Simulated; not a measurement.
# CdS (Greenockite) (P6_3mc): further runs

One crystal, CdS (Greenockite), is run at these levels: LDA, PBEsol, RPBE, r2SCAN, PBE; tasks: elastic constants, band structure.

All numbers are computed with an electronic-structure code; they aren't measurements. Logs are shortened: lines on timing, memory, paths and dates and some standing lists are left out, and cuts for length are marked.

**Measured values to compare with.**

“Isotope dependence of band-gap energy”, 2008, arxiv:0807.2152 quotes, for a bulk crystal of CdS: band gap 2.5809 ± 0.0002 eV.

The results are compared with them further down.

## Step 1: The structure

It takes space group P6_3mc (No. 186, hexagonal). The conventional cell has a = 4.150 Å, b = 4.150 Å, c = 6.737 Å, α = 90.00°, β = 90.00°, γ = 120.00°. Cd (site symmetry 3m) is surrounded by 4 S at 2.53 to 2.54 Å. Around S (site symmetry 3m) lie 4 Cd at 2.53 to 2.54 Å.

## Step 2: Elastic constants, LDA

input.yaml

```yaml
crystal:
  lattice:
    - [4.15, 0.0, 0.0]
    - [-2.075, 3.5940054257, 0.0]
    - [0.0, 0.0, 6.737]
  atoms:
    - { symbol: Cd, position: [0.6666666667, 0.3333333333, 0.5] }
    - { symbol: Cd, position: [0.3333333333, 0.6666666667, 0.0] }
    - { symbol: S, position: [0.6666666667, 0.3333333333, 0.875] }
    - { symbol: S, position: [0.3333333333, 0.6666666667, 0.375] }
hamiltonian:
  xc: lda
  pseudopotentials: { kind: paw }
kpoints:
  mp_grid: { grid: [5, 5, 3] }
scf:
  occupations: { method: fixed }
output:
  forces: true
  stress: true
elastic:
  mode: relaxed_ion
  stencil: two_point
```

Potentials or basis: built-in PAW.

The run is started by

```sh
$ dft run input.yaml --threads 2 --pin off --max-ram 5632MiB --backend cpu --events-out ev --progress --plain --runs-dir out
```

The program printed:

```text
Warning: RAYON_NUM_THREADS=2 ignored (pool sized by the plan → 2); use --threads N
Engine: dft, x86_64-unknown-linux-gnu
Pseudopotentials: kind: paw
Pseudopotential: Cd, paw, valence charge 20, recommended cutoff 420 eV (normal), Cd.paw
Pseudopotential: S, paw, valence charge 6, recommended cutoff 420 eV (normal), S.paw
Functional definition: SPW92
  exchange = slater_x
  correlation = pw_c
Crystal: 4 atoms, lattice volume = 100.483 Å³
Basis set: ecut = 420 eV, 1973 PW (Γ)
Bands: 32, of which v1, the nominal top of the filled ones, is band 26 counted from 1 (25 counted from 0)
Symmetry: 12 space group operations
Space group: P63mc (ITA 186), of the structure as read, at distance tolerance 4.6e-5 Å
k-points: 10 of 75 (time reversal used)
Non-local potential: Cd, projectors of the file, l = 0: 3, l = 1: 2, l = 2: 2, l = 3: 1
Non-local potential: S, projectors of the file, l = 0: 2, l = 1: 2, l = 2: 2
PAW form: soft (Blöchl's): semilocal exchange-correlation on the pseudo side does not see the compensation charge
PAW frozen core: Cd, regenerated for the run's functional, and the local potential with it (the file was generated under x = pbe(κ = 0.804, μ = 0.2195149727645171), c = pbe(β = 0.06672455060314922))
PAW frozen core: S, regenerated for the run's functional, and the local potential with it (the file was generated under x = pbe(κ = 0.804, μ = 0.2195149727645171), c = pbe(β = 0.06672455060314922))
PAW one-centre angular grid: Cd, 590 points (default); XC on 64 Gauss nodes
PAW one-centre angular grid: S, 110 points (default); XC on 64 Gauss nodes
Initial density: superposition of atomic densities (neutral atoms: chi_scale 0, normalization atom), corrected by the library's trained network
Initial wavefunctions: pseudopotential atomic-orbital guess
Functional: x = slater, c = lda
SCF iter   1: F=—  HF=-17977.250640 eV  |F-HF|=—  |Δ(HF+E_count)|=         —  Δρ=8.20e-3  dr2=6.61e-2  ethr=1.77e-3  ⟨swp⟩=4.9  Hψ=1085  notcnv=0  defer=38
preconditioner: auto → Resta (q_TF=auto, 2.445 Å⁻¹)  ε∞=4.8  [insulator: Δε(μ)=0.812 eV  Ē_g=11.387 eV  n_scr=22 (ndim 8)  ℏωp=22.2 eV  f_vac=0.131  ε∞_Penn≈4.8]
SCF iter   2: F=—  HF=-17977.233071 eV  |F-HF|=—  |Δ(HF+E_count)|=   1.76e-2  Δρ=3.36e-3  dr2=1.20e-2  ethr=1.27e-4  ⟨swp⟩=3.0  Hψ=610  notcnv=0  defer=40
SCF iter   3: F=—  HF=-17977.229528 eV  |F-HF|=—  |Δ(HF+E_count)|=   3.54e-3  Δρ=9.44e-4  dr2=7.96e-4  ethr=2.31e-5  ⟨swp⟩=2.0  Hψ=385  notcnv=0  defer=40
SCF iter   4: F=—  HF=-17977.229376 eV  |F-HF|=—  |Δ(HF+E_count)|=   1.52e-4  Δρ=2.61e-4  dr2=8.92e-5  ethr=1.53e-6  ⟨swp⟩=2.2  Hψ=479  notcnv=0  defer=40
SCF iter   5: F=—  HF=-17977.229394 eV  |F-HF|=—  |Δ(HF+E_count)|=   1.75e-5  Δρ=7.47e-5  dr2=7.14e-6  ethr=1.72e-7  ⟨swp⟩=2.8  Hψ=514  notcnv=0  defer=14
SCF iter   6: F=—  HF=-17977.229380 eV  |F-HF|=—  |Δ(HF+E_count)|=   1.39e-5  Δρ=1.23e-5  dr2=2.50e-7  ethr=1.37e-8  ⟨swp⟩=2.0  Hψ=340  notcnv=0  defer=14
SCF iter   7: F=—  HF=-17977.229399 eV  |F-HF|=—  |Δ(HF+E_count)|=   1.93e-5  Δρ=2.97e-6  dr2=1.02e-8  ethr=4.80e-10  ⟨swp⟩=2.5  Hψ=472  notcnv=0  defer=14
SCF iter   8: F=—  HF=-17977.229399 eV  |F-HF|=—  |Δ(HF+E_count)|=   5.50e-9  Δρ=6.63e-7  dr2=6.34e-10  ethr=1.95e-11  ⟨swp⟩=2.0  Hψ=366  notcnv=0  defer=14
SCF iter   9: F=—  HF=-17977.229399 eV  |F-HF|=—  |Δ(HF+E_count)|=  2.26e-10  Δρ=2.40e-7  dr2=4.82e-11  ethr=1.22e-12  ⟨swp⟩=2.0  Hψ=455  notcnv=0  defer=14
SCF iter  10: F=—  HF=-17977.229399 eV  |F-HF|=—  |Δ(HF+E_count)|=  3.64e-12  Δρ=3.84e-8  dr2=1.42e-12  ethr=9.27e-14 (applied; sched 1.00e-12)  ⟨swp⟩=2.0  Hψ=518  notcnv=0  defer=14
SCF iter  11: F=-17977.229399 eV  HF=-17977.229399 eV  |F-HF|=0.00e0  |Δ(HF+E_count)|=  3.64e-12  Δρ=8.50e-9  dr2=8.75e-14  ethr=1.00e-12  ⟨swp⟩=9.2  Hψ=1533  notcnv=0
SCF 1 converged in 11 iterations: F = -17977.229399 eV  dr2 = 8.75e-14
relax step   1: F+E_penalty+E_count = -17977.22939911 eV  Δ(F+E_penalty+E_count) = +0.000e0 eV  max|allowed force component| = 5.817e-2 eV/Å  Δτ_max = 0.0000 Å  (11 SCF iters, accepted)
Initial density: handed on by an earlier stage of this run
Initial wavefunctions: pseudopotential atomic-orbital guess (no wavefunctions were taken with the density)
iter 1 solved again at ethr=9.85e-4 eV; its pass at ethr=3.10e-3 eV (dr2=5.12e-1 eV) is discarded
SCF iter   1: F=—  HF=-17977.453526 eV  |F-HF|=—  |Δ(HF+E_count)|=         —  Δρ=2.50e-2  dr2=5.20e-1  ethr=9.85e-4  ⟨swp⟩=1.0  Hψ=1467  notcnv=0  defer=17
preconditioner: auto → Resta (q_TF=auto, 2.445 Å⁻¹)  ε∞=4.8  [insulator: Δε(μ)=0.910 eV  Ē_g=11.454 eV  n_scr=22 (ndim 8)  ℏωp=22.2 eV  f_vac=0.118  ε∞_Penn≈4.8]
SCF iter   2: F=—  HF=-17977.252004 eV  |F-HF|=—  |Δ(HF+E_count)|=   2.02e-1  Δρ=8.18e-3  dr2=6.87e-2  ethr=9.85e-4  ⟨swp⟩=2.0  Hψ=486  notcnv=0  defer=39
SCF iter   3: F=—  HF=-17977.228469 eV  |F-HF|=—  |Δ(HF+E_count)|=   2.35e-2  Δρ=1.12e-3  dr2=6.18e-4  ethr=1.32e-4  ⟨swp⟩=2.3  Hψ=488  notcnv=0  defer=40
SCF iter   4: F=—  HF=-17977.229968 eV  |F-HF|=—  |Δ(HF+E_count)|=   1.50e-3  Δρ=1.28e-4  dr2=2.05e-5  ethr=1.19e-6  ⟨swp⟩=2.3  Hψ=547  notcnv=0  defer=40
SCF iter   5: F=—  HF=-17977.229990 eV  |F-HF|=—  |Δ(HF+E_count)|=   2.21e-5  Δρ=5.83e-5  dr2=3.71e-6  ethr=3.94e-8  ⟨swp⟩=2.5  Hψ=537  notcnv=0  defer=16
SCF iter   6: F=—  HF=-17977.229996 eV  |F-HF|=—  |Δ(HF+E_count)|=   6.14e-6  Δρ=3.04e-5  dr2=7.59e-7  ethr=7.13e-9  ⟨swp⟩=2.0  Hψ=549  notcnv=0  defer=15
SCF iter   7: F=—  HF=-17977.229996 eV  |F-HF|=—  |Δ(HF+E_count)|=   6.94e-8  Δρ=4.18e-6  dr2=2.32e-8  ethr=1.46e-9  ⟨swp⟩=2.0  Hψ=541  notcnv=0  defer=15
[... 301 lines left out ...]
Fermi energy:    6.452312 eV
--- Per-component energies (eV) ---
  E_band       = -1034.727472
  E_kinetic    = 1223.034769
  E_local      = -8083.397948  (includes V_loc(G=0)·N_el)
  E_nonlocal   = 140.959623
  E_hartree    = 3697.866226
  E_xc         = -542.392556
  E_vxc        = -616.769961  (∫ρ·V_xc dr)
  E_paw        = -9032.791032  (= ΣΔE_a)
  E_vpaw       = -1094.286433  (= ΣTr[D̂ρ^β])
  E_aug_tail   = 0.000026  (compensation charges beyond the density's cutoff)
  E_ewald      = -5382.348785
  E_core_change = 1.839533  (= ΣΔE_core)
  E_smearing   = -0.000000  (= −TS)
  E_closure    = 0.000000  (closes the sum)
  Σ components = -17977.230144   (vs F -17977.230144, Δ=0.00e0)
--- Forces (eV/Å), atoms counted from 1 ---
  atom   1  Cd    -0.00000000    -0.00000000     0.00000219
  atom   2  Cd     0.00000000     0.00000000     0.00000219
  atom   3  S      0.00000000    -0.00000000     0.00000210
  atom   4  S      0.00000000     0.00000000     0.00000210
  max |Σ_I F_I| component: 8.58e-6 eV/Å
--- Stress (GPa, compression-positive) ---
       -3.147985      -0.000000      -0.000000
        0.000000      -3.147985       0.000000
       -0.000000      -0.000000      -3.017512
  P = ⅓ Tr σ = -3.1045 GPa (-31.045 kbar)
--- Band table (eV; the first three rows and the last of 10) ---
  k-point 0: bands = ["-94.6446", "-94.6445", "-55.7943", "-55.7939", "-55.7939", "-55.7938", "-55.7938", "-55.7937", "-5.8404", "-5.3977", "-1.2428", "-1.2358", "-1.2358", "-1.1536", "-1.1536", "-0.8293", "-0.8293", "-0.7372", "-0.7372", "-0.3986", "2.0350", "5.6896", "5.6896", "6.4115", "6.4523", "6.4523", "7.3644", "8.9707", "12.7170", "12.7170", "13.0440", "13.8300"]
  k-point 1: bands = ["-94.6446", "-94.6445", "-55.7942", "-55.7939", "-55.7939", "-55.7939", "-55.7938", "-55.7938", "-5.7274", "-5.5049", "-1.2204", "-1.2204", "-1.1794", "-1.1794", "-1.1595", "-0.8028", "-0.8017", "-0.8017", "-0.7556", "-0.7556", "3.0387", "4.8827", "5.8702", "5.8702", "6.2509", "6.2509", "8.6464", "9.0852", "12.3589", "12.8570", "12.8570", "12.9322"]
  k-point 2: bands = ["-94.6446", "-94.6445", "-55.7942", "-55.7941", "-55.7940", "-55.7940", "-55.7939", "-55.7937", "-5.7055", "-5.3413", "-1.2005", "-1.1860", "-1.1370", "-1.0845", "-1.0797", "-0.8577", "-0.8245", "-0.7842", "-0.7261", "-0.3129", "2.2863", "4.3916", "4.8830", "5.2564", "6.1178", "6.1882", "8.8399", "10.0563", "11.8465", "12.8833", "13.1899", "13.5946"]
  k-point 9: bands = ["-94.6445", "-94.6445", "-55.7943", "-55.7943", "-55.7941", "-55.7941", "-55.7939", "-55.7939", "-5.3335", "-5.2905", "-1.1072", "-1.0807", "-1.0367", "-0.9834", "-0.8674", "-0.8349", "-0.7836", "-0.7666", "-0.3377", "-0.2686", "2.2968", "2.5135", "3.9796", "4.6645", "4.9209", "5.3463", "10.2555", "10.8644", "11.9650", "11.9916", "12.7219", "13.6016"]
--- Elastic constants: 3 strain directions × 2 members + reference (group order 12) ---
  dense FFT box of the reference and of every strained cell: 30×30×48
  strains applied: 11, 33, 23; error gains: componentwise 1.00 (the most a stress slope's error grows in a printed constant), spectral 1.41 (1 for all six strains in a standard setting)
  reference relaxed by the batch: 5 steps; max|allowed force component| 5.82e-2 eV/Å at the deck's positions, 1.32e-8 at the last accepted step, 4.18e-8 by the solve of record
  largest displacement 6.5e-3 Å; the constants are those of the deck's cell at these positions:
  atoms:
    - { symbol: Cd, position: [0.6666666666666666, 0.3333333333333333, 0.499039529674591] }
    - { symbol: Cd, position: [0.3333333333333333, 0.6666666666666666, -0.0009604703254089885] }
    - { symbol: S, position: [0.6666666666666666, 0.3333333333333333, 0.8759604703254089] }
    - { symbol: S, position: [0.3333333333333333, 0.6666666666666666, 0.3759604703254089] }
  C = ∂σ_k/∂η_j (tension-positive GPa; Voigt order 11 22 33 23 13 12):
        81.920     42.229     34.702     -0.000     -0.000      0.000
        42.229     81.920     34.702     -0.000     -0.000      0.000
        34.833     34.833     90.407      0.000     -0.000      0.000
         0.000      0.000      0.000     17.590     -0.000     -0.000
         0.000      0.000      0.000      0.000     17.590      0.000
         0.000      0.000      0.000     -0.000     -0.000     19.846
  reference stress σ⁰ (GPa):      3.148      3.148      3.018      0.000      0.000      0.000
  C* (energy form; C + prestress term) asymmetry max|C*_kj − C*_jk| = 5.188e-4 GPa — a small one proves nothing (zero by symmetry where the batch's group is 432, −43m or m−3m); a large one is finite-difference/SCF noise where every solve meets its electron count
  moduli (Voigt/Reuss/Hill, GPa): K = 53.09/53.08/53.09   G = 20.50/19.95/20.23   E = 53.84   ν = 0.331
  mechanically stable: yes (min eigenvalue of sym C = 17.59 GPa)
  strain η (Voigt 11):  stress-route row diagonal C_11 = 81.92 GPa, energy-path curvature d²(F+E_count+ΔE)/dδ²/Ω₀ = 82.02 GPa
         δ    σ_11 (GPa)             F (eV)   n_scf  n_hpsi   n_pw
    -2.000e-3       2.9836      -17977.2339909       2    4096   1972   relax 4 steps, max|allowed force component| 2.37e-5 eV/Å
     2.000e-3       3.3113      -17977.2260884       2    4078   1978   relax 3 steps, max|allowed force component| 5.17e-6 eV/Å
  strain η (Voigt 33):  stress-route row diagonal C_33 = 90.41 GPa, energy-path curvature d²(F+E_count+ΔE)/dδ²/Ω₀ = 90.43 GPa
         δ    σ_33 (GPa)             F (eV)   n_scf  n_hpsi   n_pw
    -2.000e-3       2.8364      -17977.2338186       2    2271   1975   relax 3 steps, max|allowed force component| 1.17e-6 eV/Å
     2.000e-3       3.1980      -17977.2262455       2    2266   1983   relax 3 steps, max|allowed force component| 1.85e-6 eV/Å
  strain η (Voigt 23):  stress-route row diagonal C_44 = 17.59 GPa, energy-path curvature d²(F+E_count+ΔE)/dδ²/Ω₀ = 16.07 GPa
         δ    σ_23 (GPa)             F (eV)   n_scf  n_hpsi   n_pw
    -2.000e-3      -0.0352      -17977.2301220       2    5438   1975   relax 3 steps, max|allowed force component| 6.62e-7 eV/Å
     2.000e-3       0.0352      -17977.2301220       2    5448   1975   relax 3 steps, max|allowed force component| 1.81e-5 eV/Å
```

Wall time 91 s (2 threads of Intel Xeon at 2.50GHz (Skylake/Cascade Lake), shared host); peak memory 0.4 GiB.

Results:

```
Free energy            : -17977.2301 eV
Pressure               : -3.1 GPa
Band gap on the k mesh : 0.91 eV, direct
Voigt bulk modulus     : 53 GPa
```

Levels at points of the mesh, in eV from the valence-band top:
| k point | band 24 | band 25 | band 26 | band 27 | band 28 | band 29 |
| --- | --- | --- | --- | --- | --- | --- |
| (0.00, 0.00, 0.00) | -0.04 | 0.00 | 0.00 | 0.91 | 2.52 | 6.26 |

Elastic tensor in Voigt notation (GPa, in the Cartesian axes of the cell as first typed):
```
82 42 35  0  0  0
42 82 35  0  0  0
35 35 90  0  0  0
 0  0  0 18  0  0
 0  0  0  0 18  0
 0  0  0  0  0 20
```

Caveat: the cell is more than 3 GPa from zero pressure, which shifts response properties; odd divisions of the mesh miss points on the zone boundary, where band edges often lie, so the gap on the mesh can be too wide; the PAW data sets come from PBE, with cores solved anew for the run's functional, which leaves a small shift of forces and pressure.

## Step 3: Band structure, PBEsol, spin-orbit coupling, no magnetisation

input.yaml

```yaml
crystal:
  lattice:
    - [4.15, 0.0, 0.0]
    - [-2.075, 3.5940054257, 0.0]
    - [0.0, 0.0, 6.737]
  atoms:
    - { symbol: Cd, position: [0.6666666667, 0.3333333333, 0.5] }
    - { symbol: Cd, position: [0.3333333333, 0.6666666667, 0.0] }
    - { symbol: S, position: [0.6666666667, 0.3333333333, 0.875] }
    - { symbol: S, position: [0.3333333333, 0.6666666667, 0.375] }
hamiltonian:
  xc: pbesol
  pseudopotentials: { kind: paw_fr }
magnetization:
  noncollinear: true
  spin_orbit: true
kpoints:
  mp_grid: { grid: [5, 5, 3] }
  band_path:
    path:
      - [[0.0, 0.0, 0.0], [0.5, 0.0, 0.0], [0.3333333333, 0.3333333333, 0.0], [0.0, 0.0, 0.0], [0.0, 0.0, 0.5], [0.5, 0.0, 0.5], [0.3333333333, 0.3333333333, 0.5], [0.0, 0.0, 0.5]]
      - [[0.5, 0.0, 0.5], [0.5, 0.0, 0.0]]
      - [[0.3333333333, 0.3333333333, 0.0], [0.3333333333, 0.3333333333, 0.5]]
    npoints: 14
scf:
  occupations: { method: fermi_dirac, width: 0.05 }
  n_extra_bands: 10
output:
  forces: true
  stress: true
  eigenvalues: true
  fatbands: true
  write_density: true
  write_potential: true
  elf: true
  volumetric_format: npy
```

Potentials or basis: built-in PAW.

The run is started by

```sh
$ dft run input.yaml --threads 2 --pin off --max-ram 5632MiB --backend cpu --events-out ev --progress --plain --runs-dir out
```

Run time: 1.9 min. Hardware: 2 threads of Intel Xeon at 2.50GHz (Skylake/Cascade Lake), shared host; peak memory 1 GiB.

Results (log left out):

| Property | Result |
| --- | --- |
| Free energy | -18145.7306 eV |
| Pressure | -1.0 GPa |
| Largest force | 0.062 eV/Å |
| Band gap on the k mesh | 1.04 eV, direct |
| Band gap along the path | 1.04 eV, direct |

Forces in eV/Å, atoms in the order of the input:
```
Cd   0.000  0.000 -0.062
Cd   0.000  0.000 -0.062
S    0.000  0.000  0.062
S    0.000  0.000  0.062
```

Stress tensor (GPa, compression positive):
```
-1.19  0.00  0.00
 0.00 -1.19  0.00
 0.00  0.00 -0.67
```

Levels at the corners of the path, in eV from the valence-band top:
```tsv
point	band 48	band 49	band 50	band 51	band 52	band 53	band 54	band 55	band 56	band 57
Γ	-0.07	-0.02	-0.02	0.00	0.00	1.04	1.04	2.64	2.64	6.12
M	-1.90	-1.33	-1.33	-0.75	-0.75	3.58	3.58	3.74	3.74	4.96
K	-1.88	-1.88	-1.84	-1.64	-1.64	4.48	4.48	4.95	4.99	5.00
Γ	-0.07	-0.02	-0.02	0.00	0.00	1.04	1.04	2.64	2.64	6.12
A	-0.43	-0.39	-0.39	-0.39	-0.39	2.71	2.71	2.71	2.71	6.00
L	-1.37	-1.34	-1.34	-1.34	-1.34	3.33	3.33	3.33	3.33	5.25
H	-2.42	-1.14	-1.14	-1.13	-1.13	4.24	4.24	4.28	4.28	5.89
A	-0.43	-0.39	-0.39	-0.39	-0.39	2.71	2.71	2.71	2.71	6.00
L	-1.37	-1.34	-1.34	-1.34	-1.34	3.33	3.33	3.33	3.33	5.25
M	-1.90	-1.33	-1.33	-0.75	-0.75	3.58	3.58	3.74	3.74	4.96
K	-1.88	-1.88	-1.84	-1.64	-1.64	4.48	4.48	4.95	4.99	5.00
H	-2.42	-1.14	-1.14	-1.13	-1.13	4.24	4.24	4.28	4.28	5.89
```

Caveat: the PAW data sets come from PBE, with cores solved anew for the run's functional, which leaves a small shift of forces and pressure.

## Step 4: Band structure, RPBE

input.yaml, as its differences from that of step 3:

```diff
@@ -11,9 +11,6 @@
 hamiltonian:
-  xc: pbesol
-  pseudopotentials: { kind: paw_fr }
-magnetization:
-  noncollinear: true
-  spin_orbit: true
+  xc: rpbe
+  pseudopotentials: { kind: paw }
 kpoints:
-  mp_grid: { grid: [5, 5, 3] }
+  mp_grid: { grid: [7, 7, 4] }
   band_path:
@@ -31,3 +28,3 @@
   eigenvalues: true
-  fatbands: true
+  fatbands: false
   write_density: true
```

The run is started by

```sh
$ dft run input.yaml --threads 2 --pin off --max-ram 5632MiB --backend cpu --events-out ev --progress --plain --runs-dir out
```

Run time: 19 s. Hardware: 2 threads of Intel Xeon at 2.50GHz (Skylake/Cascade Lake), shared host; peak memory 0.54 GiB.

Results (log left out):

```yaml
Free_energy: -18339.1063 eV
Pressure: 4.3 GPa
Largest_force: 0.070 eV/Å
Band_gap_on_the_k_mesh: 1.38 eV, direct
Band_gap_along_the_path: 1.38 eV, direct
```

Forces on the atoms (eV/Å):
```
Cd   0.000  0.000 -0.070
Cd   0.000  0.000 -0.070
S    0.000  0.000  0.070
S    0.000  0.000  0.070
```

Stress tensor (GPa, compression positive):
```
4.06 0.00 0.00
0.00 4.06 0.00
0.00 0.00 4.70
```

Levels at the corners of the path, in eV from the valence-band top:
```
point  band 24  band 25  band 26  band 27  band 28  band 29
    Γ    -0.04     0.00     0.00     1.38     2.93     6.55
    M    -1.82    -1.25    -0.72     3.82     4.03     5.27
    K    -1.80    -1.80    -1.56     4.84     5.14     5.14
    Γ    -0.04     0.00     0.00     1.38     2.93     6.55
    A    -0.39    -0.39    -0.39     2.99     2.99     6.32
    L    -1.30    -1.29    -1.29     3.63     3.63     5.50
    H    -2.33    -1.09    -1.09     4.50     4.50     6.28
    A    -0.39    -0.39    -0.39     2.99     2.99     6.32
    L    -1.30    -1.29    -1.29     3.63     3.63     5.50
    M    -1.82    -1.25    -0.72     3.82     4.03     5.27
    K    -1.80    -1.80    -1.56     4.84     5.14     5.14
    H    -2.33    -1.09    -1.09     4.50     4.50     6.28
```

Caveat: the PAW data sets come from PBE, with cores solved anew for the run's functional, which leaves a small shift of forces and pressure.

[end of part 1 of 2]
